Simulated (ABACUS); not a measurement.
CSO:

```
CELL_PARAMETERS angstrom
3.29399 1.90179 2.02352
-3.29399 1.90179 2.02352
0.00000 -3.80357 2.02352
ATOMIC_POSITIONS crystal
S 0.54100 0.54100 0.54100
O 0.99149 0.99149 0.99149
C 0.79770 0.79770 0.79770
```

The cell comes from a database or a generator and needn't be the stable form of this composition.

```yaml
Program: ABACUS 3.10.1
Task: single point
Functional: PBE
Potentials_or_basis: PseudoDojo NC SR 0.4.1 PBE standard
Cutoff: 1361 eV
Density_cutoff: 5442 eV
Basis: DZP LCAO (the cutoffs set its grid)
k_mesh: 7 × 7 × 7
Occupations: fermi-dirac, width 0.05 eV
Spin: no spin polarisation
```

On this cell: pressure 3.1 GPa; largest force 1.737 eV/Å; band gap on the k mesh 5.00 eV, indirect (least direct gap 5.09 eV).

The same run follows on a disturbed copy (atoms moved at random, drawn with an rms of 0.05 Å):

```
S O C
1.0
     3.29399    1.90179    2.02352
    -3.29399    1.90179    2.02352
     0.00000   -3.80357    2.02352
S O C
1 1 1
Direct
  0.53721 0.54183 0.53875
  0.98830 0.99803 0.99781
  0.80369 0.80745 0.79619
```

Problem. What does the disturbed cell give?

Solution. The energy moves by -2.1 meV/atom; pressure 1.5 GPa; largest force 2.354 eV/Å; band gap on the k mesh 4.75 eV, indirect (least direct gap 4.87 eV).

Forces in eV/Å, atoms in the order of the input:
```
S    0.041  0.158  0.143
O    0.024  0.110  2.195
C   -0.065 -0.268 -2.338
```

Stress tensor (GPa, compression positive):
```
-0.11 -0.01 -0.09
-0.01 -0.12 -0.25
-0.09 -0.25  4.77
```

Caveats: the atomic orbitals were generated for these runs and aren't a published set; an odd mesh through Γ misses points on the zone boundary, where band edges often lie; the basis of atomic orbitals isn't converged, which shifts pressures, moduli and gaps; forces of over 1 eV/Å show positions far from the minimum, so gaps and moduli don't describe the material at rest (some runs).

Of two timed runs behind this (PBE single point; inputs of 3 atoms), the shorter needed 5.8 s of wall time and the longer 8.2 s, on 4 MPI ranks of AMD EPYC 7B13 (Zen 3). Launch command: `OMP_NUM_THREADS=1 mpirun -np 4 abacus > log`. The hosts were shared with other jobs.
